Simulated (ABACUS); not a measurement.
# LaBi (Fm-3m) in ABACUS: equation of state

Aim: energy against volume of LaBi in PBE, for its equilibrium volume and stiffness.

Program: ABACUS 3.10.1. These are calculated values, not measurements. Logs are shortened: lines on timing, memory, paths and dates and some standing lists are left out, and cuts for length are marked.

**Experimental background.**

From “Tuning the electronic and the crystalline structure of LaBi by pressure”, 2016, arxiv:1607.03560, for a powder of LaBi: bulk modulus 52 ± 1 GPa.

The runs below are set against these values where they give the same quantity.

## 1. Starting point

It takes space group Fm-3m (No. 225, cubic). Conventional cell: a = 6.565 Å, b = 6.565 Å, c = 6.565 Å, α = 90.00°, β = 90.00°, γ = 90.00°. Bi (site symmetry m-3m) has 6 La at 3.28 Å as nearest neighbours. La (site symmetry m-3m) has 6 Bi at 3.28 Å as nearest neighbours.

## 2. Equation of state, PBE, 33.25 Å³/atom (volume scaled by 0.94)

INPUT

```
INPUT_PARAMETERS
suffix              LaBi
calculation         scf
basis_type          pw
pseudo_dir          ./
symmetry            1
dft_functional      pbe
ecutwfc             111
pseudo_rcut         10
nspin               1
nbands              17
ks_solver           dav
smearing_method     fd
smearing_sigma      0.00367493
scf_thr             1e-08
scf_nmax            100
mixing_type         broyden
mixing_beta         0.7
cal_force           1
cal_stress          1
kpar                4
```

STRU

```
ATOMIC_SPECIES
Bi 208.9804 Bi.upf
La 138.9055 La.upf

LATTICE_CONSTANT
1.8897261246

LATTICE_VECTORS
0.0000000000 3.2154914019 3.2154914019
3.2154914019 0.0000000000 3.2154914019
3.2154914019 3.2154914019 0.0000000000

ATOMIC_POSITIONS
Direct

Bi
0.0
1
0.5000000000 0.5000000000 0.5000000000 1 1 1

La
0.0
1
0.0000000000 0.0000000000 0.0000000000 1 1 1
```

KPT

```
K_POINTS
0
Gamma
7 7 7 0 0 0
```

Potentials or basis: PseudoDojo NC SR 0.4.1 PBE standard, plane waves.

Launch:

```
$ OMP_NUM_THREADS=1 mpirun -np 4 abacus > log
```

running log:

```text
ABACUS v3.10.1

               Atomic-orbital Based Ab-initio Computation at UStc

 ------------------------------------------------------------------------------------

 READING GENERAL INFORMATION
                           global_out_dir = OUT.LaBi/
                           global_in_card = INPUT
                               pseudo_dir = ./
                              orbital_dir =
                                    DSIZE = 4
                                    GSIZE = 1

 READING UNITCELL INFORMATION
                                    ntype = 2
                  lattice constant (Bohr) = 1.88973
              lattice constant (Angstrom) = 1

 READING ATOM TYPE 1
                               atom label = Bi
                      L=0, number of zeta = 1
                      L=1, number of zeta = 1
                      L=2, number of zeta = 1
             number of atom for this type = 1

 READING ATOM TYPE 2
                               atom label = La
                      L=0, number of zeta = 1
                      L=1, number of zeta = 1
                      L=2, number of zeta = 1
             number of atom for this type = 1

                        TOTAL ATOM NUMBER = 2
DIRECT COORDINATES
    atom                   x                   y                   z     mag                  vx                  vy                  vz
taud_Bi1            0.5000000000        0.5000000000        0.5000000000  0.0000        0.0000000000        0.0000000000        0.0000000000
taud_La1            0.0000000000        0.0000000000        0.0000000000  0.0000        0.0000000000        0.0000000000        0.0000000000

                          Volume (Bohr^3) = 448.713
                             Volume (A^3) = 66.4923

 Lattice vectors: (Cartesian coordinate: in unit of a_0)
                   +0            +3.21549            +3.21549
             +3.21549                  +0            +3.21549
             +3.21549            +3.21549                  +0
 Reciprocal vectors: (Cartesian coordinate: in unit of 2 pi/a_0)
            -0.155497           +0.155497           +0.155497
            +0.155497           -0.155497           +0.155497
            +0.155497           +0.155497           -0.155497
 The esolver type has been set to : ksdft_pw

                PAO radial cut off (Bohr) = 10

 Read in pseudopotential file is Bi.upf
                     pseudopotential type = NC
          exchange-correlation functional = PBE
                 nonlocal core correction = 1
                        valence electrons = 15
                                     lmax = 2
                           number of zeta = 3
                     number of projectors = 6
                           L of projector = 0
[... 5 lines left out ...]
                PAO radial cut off (Bohr) = 10

 Read in pseudopotential file is La.upf
                     pseudopotential type = NC
          exchange-correlation functional = PBE
                 nonlocal core correction = 1
                        valence electrons = 11
                                     lmax = 3
                           number of zeta = 4
                     number of projectors = 8
                           L of projector = 0
                           L of projector = 0
                           L of projector = 1
                           L of projector = 1
                           L of projector = 2
                           L of projector = 2
                           L of projector = 3
                           L of projector = 3
     initial pseudo atomic orbital number = 19

 SETUP THE ELECTRONS NUMBER
            electron number of element Bi = 15
      total electron number of element Bi = 15
            electron number of element La = 11
      total electron number of element La = 11
            AUTOSET number of electrons:  = 26
                           occupied bands = 13
                                   NBANDS = 17
                                   NLOCAL = 18

%%%%%%%%%%%%%%%%%%%%%%%%%%%%%%%%%%%%%%%%%%%%%%%%%%%%%%%%%%%%%%%%%%%%%%%%%%%%%%%%%%%%%%%%%%%%%%%%%%%%%%%%%%
 Warning: the number of valence electrons in pseudopotential > 5 for Bi: [Xe] 4f14 5d10 6s2 6p3
 Warning: the number of valence electrons in pseudopotential > 3 for La: [Xe] 5d1 6s2
 Pseudopotentials with additional electrons can yield (more) accurate outcomes, but may be less efficient.
 If you're confident that your chosen pseudopotential is appropriate, you can safely ignore this warning.
%%%%%%%%%%%%%%%%%%%%%%%%%%%%%%%%%%%%%%%%%%%%%%%%%%%%%%%%%%%%%%%%%%%%%%%%%%%%%%%%%%%%%%%%%%%%%%%%%%%%%%%%%%

 SETUP THE PLANE WAVE BASIS
 energy cutoff for charge/potential (unit:Ry) = 444
            fft grid for charge/potential = [ 60, 60, 60 ]
                        fft grid division = [ 1, 1, 1 ]
        big fft grid for charge/potential = [ 60, 60, 60 ]
                                     nbxx = 216000
                                     nrxx = 216000

 SETUP PLANE WAVES FOR CHARGE/POTENTIAL
                    number of plane waves = 70913
                         number of sticks = 2245

 PARALLEL PW FOR CHARGE/POTENTIAL
     PROC   COLUMNS(POT)             PW
        1           2245          70913
 --------------- sum -------------------
        1           2245          70913
                            number of |g| = 556
                                  max |g| = 40.1136
                                  min |g| = 0

----------- Double Check Mixing Parameters Begin ------------
mixing_type: broyden
mixing_beta: 0.7
mixing_gg0: 1
mixing_gg0_min: 0.1
mixing_ndim: 8
----------- Double Check Mixing Parameters End ------------

 LATTICE VECTORS: (CARTESIAN COORDINATE: IN UNIT OF A0)
                   +0            +3.21549            +3.21549
             +3.21549                  +0            +3.21549
             +3.21549            +3.21549                  +0
                       right hand lattice = 1
                                   NORM_A = 4.54739
                                   NORM_B = 4.54739
                                   NORM_C = 4.54739
                           ALPHA (DEGREE) = 60
                           BETA  (DEGREE) = 60
                           GAMMA (DEGREE) = 60

 The lattice vectors have been changed (STRU_SIMPLE.cif)

(for optimal symmetric configuration:)
                             BRAVAIS TYPE = 3
                     BRAVAIS LATTICE NAME = 03. Cubic F (face-centered)
                                    ibrav = 3
                                    IBRAV = 3
                                  BRAVAIS = FACE CENTERED CUBIC
                       LATTICE CONSTANT A = 6.43098
Original cell was already a primitive cell.
                        ROTATION MATRICES = 48
              PURE POINT GROUP OPERATIONS = 48
                   SPACE GROUP OPERATIONS = 48
                              POINT GROUP = O_h
               POINT GROUP IN SPACE GROUP = O_h

 SETUP K-POINTS
                                    nspin = 1
                   Input type of k points = Monkhorst-Pack(Gamma)
                                   nkstot = 343
                       right hand lattice = 1
(for reciprocal lattice: )
                             BRAVAIS TYPE = 2
                     BRAVAIS LATTICE NAME = 02. Cubic I (body-centered)
                                    ibrav = 2
                       right hand lattice = 1
(for k-lattice: )
                             BRAVAIS TYPE = 2
                     BRAVAIS LATTICE NAME = 02. Cubic I (body-centered)
                                    ibrav = 2
                       right hand lattice = 1
                        ROTATION MATRICES = 48
                               nkstot_ibz = 20
K-POINTS REDUCTION ACCORDING TO SYMMETRY
     IBZ    DIRECT_X    DIRECT_Y    DIRECT_Z  WEIGHT  ibz2bz
       1  0.00000000  0.00000000  0.00000000  0.0029       0
       2  0.14285714  0.14285714  0.14285714  0.0233       1
       3  0.28571429  0.28571429  0.28571429  0.0233       2
       4  0.42857143  0.42857143  0.42857143  0.0233       3
       5  0.14285714  0.14285714  0.00000000  0.0175       8
       6  0.28571429  0.14285714  0.28571429  0.0700       9
[... 12 lines left out ...]
      19 -0.42857143  0.42857143  0.14285714  0.0700      74
      20 -0.28571429  0.42857143  0.28571429  0.0700      75

                               nkstot now = 20
[... K-POINTS DIRECT COORDINATES: 20 rows ...]

           k-point number in this process = 5
       minimum distributed K point number = 5
[... stars of the k points ...]

[... K-POINTS CARTESIAN COORDINATES: 5 rows ...]

[... K-POINTS DIRECT COORDINATES: 5 rows ...]

 SETUP PLANE WAVES FOR WAVE FUNCTIONS
     energy cutoff for wavefunc (unit:Ry) = 111
              fft grid for wave functions = [ 60, 60, 60 ]
                    number of plane waves = 9841
                         number of sticks = 595

 PARALLEL PW FOR WAVE FUNCTIONS
     PROC   COLUMNS(POT)             PW
        1            595           9841
 --------------- sum -------------------
        1            595           9841

 SETUP NONLOCAL PSEUDOPOTENTIALS IN PLANE WAVE BASIS
 Bi non-local projectors:
 projector 1 L=0
 projector 2 L=0
 projector 3 L=1
 projector 4 L=1
 projector 5 L=2
 projector 6 L=2
 La non-local projectors:
 projector 1 L=0
 projector 2 L=0
 projector 3 L=1
 projector 4 L=1
 projector 5 L=2
 projector 6 L=2
 projector 7 L=3
 projector 8 L=3
      TOTAL NUMBER OF NONLOCAL PROJECTORS = 50

 Init Non-Local PseudoPotential table :
 Init Non-Local-Pseudopotential done.

                                     npwx = 8897

 Make real space PAO into reciprocal space.
       max mesh points in Pseudopotential = 1001
     dq(describe PAO in reciprocal space) = 0.01
                                    max q = 1269

 number of pseudo atomic orbitals for Bi is 3
WARNING: norm of atomic wavefunction # 3 of atomic type Bi is 0.999859, renormalized

 number of pseudo atomic orbitals for La is 4
WARNING: norm of atomic wavefunction # 3 of atomic type La is 0.999607, renormalized
WARNING: norm of atomic wavefunction # 4 of atomic type La is 0.997969, renormalized

 -------------------------------------------
 SELF-CONSISTENT
 -------------------------------------------
                                 init_chg = atomic

 PW ALGORITHM --------------- ION=   1  ELEC=   1--------------------------------

 Notice: Threshold on eigenvalues was too large.
 hsover_error=0.26 > DRHO=0.0194033
 Origin diag ethr = 0.01
 New diag ethr = 7.4628e-05

 Density error is 0.0172051473155
                          Error Threshold = 7.46279807869e-05
----------------------------------------------------------
     Energy           Rydberg                 eV
----------------------------------------------------------
 E_KohnSham     -234.4616943356      -3190.0150056990
 E_Harris       -234.3953939759      -3189.1129430265
 E_Fermi        0.8189936870         11.1429807694
----------------------------------------------------------
[... 63 lines left out ...]
 Density error is 8.09397348205e-09
                          Error Threshold = 5.15981333302e-10
----------------------------------------------------------
     Energy           Rydberg                 eV
----------------------------------------------------------
 E_KohnSham     -234.4630595668      -3190.0335806216
 E_KS(sigma->0) -234.4629475695      -3190.0320568204
 E_Harris       -234.4628416219      -3190.0306153287
 E_band         -8.5610148176        -116.4785821820
 E_one_elec     -57.3725408122       -780.5934637835
 E_Hartree      43.2461069958        588.3934714599
 E_xc           -60.2107733962       -819.2095991750
 E_Ewald        -160.1256283596      -2178.6209415205
 E_entropy(-TS) -0.0002239946        -0.0030476024
 E_descf        0.0000000000         0.0000000000
 E_exx          0.0000000000         0.0000000000
 E_Fermi        0.8268380234         11.2497084415
----------------------------------------------------------

 charge density convergence is achieved
 final etot is -3190.0335806 eV
 EFERMI = 11.249708441 eV

 STATE ENERGY(eV) AND OCCUPATIONS    NSPIN == 1
 1/5 kpoint (Cartesian) = 0.0000 0.0000 0.0000 (8801 pws)
       1       -21.2380     0.00583090
       2       -10.5401     0.00583090
       3       -10.5401     0.00583090
       4       -10.4791     0.00583090
       5       -10.4791     0.00583090
       6       -10.4791     0.00583090
[... 9 lines left out ...]
      16        13.4191    8.36229e-22
      17        13.4191    8.36229e-22
[... 60 lines left out ...]
       2       -10.5501      0.0349854
       3       -10.5388      0.0349854
       4       -10.4800      0.0349854
       5       -10.4766      0.0349854
       6       -10.4766      0.0349854
[... 9 lines left out ...]
      16        13.4083    6.23321e-21
      17        13.4937    1.12952e-21

------------------------------------------------------------------------------------------
 TOTAL-FORCE (eV/Angstrom)
------------------------------------------------------------------------------------------
                       Bi1         0.0000000000         0.0000000000         0.0000000000
                       La1         0.0000000000         0.0000000000         0.0000000000
------------------------------------------------------------------------------------------

----------------------------------------------------------------
 TOTAL-STRESS (KBAR)
----------------------------------------------------------------
        62.2329049300         0.0000000000         0.0000000000
         0.0000000000        62.2329049300        -0.0000000000
         0.0000000000        -0.0000000000        62.2329049300
----------------------------------------------------------------
 TOTAL-PRESSURE: 62.232905 KBAR

 --------------------------------------------
 !FINAL_ETOT_IS -3190.0335806215757657 eV
 --------------------------------------------
```

Wall time 32 s (4 MPI ranks of Intel Xeon Platinum 8259CL at 2.50GHz (Skylake/Cascade Lake), shared host); peak memory 0.68 GiB.

Results:

* Free energy: -3190.0336 eV
* Pressure: 6.2 GPa
* Band gap on the k mesh: none (metal or under the smearing width)

Caveat: spin-orbit coupling is left out, which moves the levels of the heavy elements.

[end of part 1 of 2]
